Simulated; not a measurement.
A first try at the levels without and with spin-orbit coupling of CdTe, space group Cmcm, using the program's Python interface.

`cdte_soc.py`
```python
"""What spin-orbit coupling does to the bands of CdTe."""

import dft

KMESH = (3, 3, 2)
SMEARING = "Fixed"
XC = "pbesol"
VDW = "d3bj"
EXTRA_BANDS = 6

system = (
    dft.Lattice.of([3.065291, -3.094609, 0.0], [3.065291, 3.094609, 0.0], [0.0, 0.0, 6.090652])
    .atom("Cd", [0.27703, 0.72297, 0.75])
    .atom("Cd", [0.72297, 0.27703, 0.25])
    .atom("Te", [0.766137, 0.233863, 0.75])
    .atom("Te", [0.233863, 0.766137, 0.25])
)

job = (
    system.calculation()
    .kpoints(*KMESH, center="monkhorst-pack")
    .occupations(SMEARING)
    .functional(XC, dispersion=VDW)
    .scf(extra_bands=EXTRA_BANDS, algorithm="direct_min")
    .band_table()
)
for label, variant in (("scalar-relativistic", job), ("spin-orbit", job.spin(soc=True))):
    data = variant.run(threads=1, backend="cpu").report
    zero = data["band_edges_ev"][0] if data.get("band_edges_ev") else data["fermi_energy_ev"]
    near = [round(e - zero, 3) for e in data["eigenvalues_ev"][0] if abs(e - zero) < 3]
    print(label)
    print("  band edges (eV):", [round(e, 3) for e in data.get("band_edges_ev") or []] or "none reported")
    print("  levels at k =", data["kpoints_frac"][0], "within 3 eV of the zero:", near)
```

```console
$ python cdte_soc.py
DeckWarning: basis.ecutwfc = 420 eV, auto-derived from the records' recommended cutoffs: set by Cd (normal level)
RunWarning: iter 1: σ=0 fill of 36 bands saw a band overlap (occupied 9.6408 eV > unoccupied 9.2295 eV) — on an unconverged iterate often a transient of an unconverged empty band; one that stands at the close is told there (band_overlap_at_count); if the run fails to converge, the spectrum is likely genuinely metallic at σ=0 — use a smearing of finite width or the tetrahedron method (which not every kind of run takes: see the entry of scf.occupations.method in the input reference), with at [...]
RunWarning: the bands overlap at the fill by count (36 filled at each k-point of a channel): the highest filled level, 9.641791 eV at k-index 1, stands 0.4448 eV over the lowest empty one, 9.196964 eV at k-index 0, so that a fill of the lowest levels lies lower and no gap is reported. A metal, or a carrier in a host's bands, wants a smearing of finite width or the tetrahedron method (`scf.occupations.method`). A defect's level that its images broaden is meant whole, and this fill is then the right one; a shifted mesh or single k-points narrow the overlap
scalar-relativistic
  band edges (eV): none reported
  levels at k = [0.0, 0.0, 0.25] within 3 eV of the zero: [-1.796, -1.767, -1.725, -0.653, -0.64, -0.445, 2.056]
spin-orbit
  band edges (eV): none reported
  levels at k = [0.0, 0.0, 0.25] within 3 eV of the zero: [-2.147, -2.147, -1.98, -1.98, -1.658, -1.658, -1.026, -1.026, -0.623, -0.623, -0.445, -0.445, 1.965, 1.965]
```
(Warnings from the package without file and line, shortened, repeats left out.)

No error stopped it. What is wrong with the input all the same?

The fault: fixed occupations, though the bands overlap at this level of theory. The change:

```diff
--- before
+++ after
@@ -5,3 +5,4 @@
 KMESH = (3, 3, 2)
-SMEARING = "Fixed"
+SMEARING = "fermi_dirac"
+SIGMA = 0.05
 XC = "pbesol"
@@ -21,3 +22,3 @@
     .kpoints(*KMESH, center="monkhorst-pack")
-    .occupations(SMEARING)
+    .occupations(SMEARING, width=SIGMA)
     .functional(XC, dispersion=VDW)
```

After the fix:

```console
$ python cdte_soc.py
DeckWarning: basis.ecutwfc = 420 eV, auto-derived from the records' recommended cutoffs: set by Cd (normal level)
scalar-relativistic
  band edges (eV): none reported
  levels at k = [0.0, 0.0, 0.25] within 3 eV of the zero: [-1.82, -1.812, -1.754, -0.704, -0.686, -0.439, 2.037]
spin-orbit
  band edges (eV): none reported
  levels at k = [0.0, 0.0, 0.25] within 3 eV of the zero: [-2.197, -2.197, -2.037, -2.037, -1.708, -1.708, -1.079, -1.079, -0.67, -0.67, -0.491, -0.491, 1.91, 1.91]
```
(Warnings from the package without file and line, repeats left out.)

Notes:
- These settings explore the input space; cutoff and mesh may be short of convergence.
- The computed bands are complete only to about 4.2 eV above the Fermi level.
- Dispersion corrections can be off by several per cent in the lattices of metals, and by several GPa in the pressure at a fixed cell.
- For a metal this mesh is far too coarse, so the numbers only illustrate the procedure.
- The structure comes from a database of computed cells and needn't be a stable or known phase.
- Levels are Kohn-Sham eigenvalues on this mesh.
- With spin-orbit coupling each level holds one electron and, with inversion or at time-reversal points, comes in pairs; a window in energy can cut a split set.
- Timing: 30 s on 1 thread of Intel(R) Xeon(R) Processor @ 2.30GHz (shared host), peak memory 0.82 GiB.
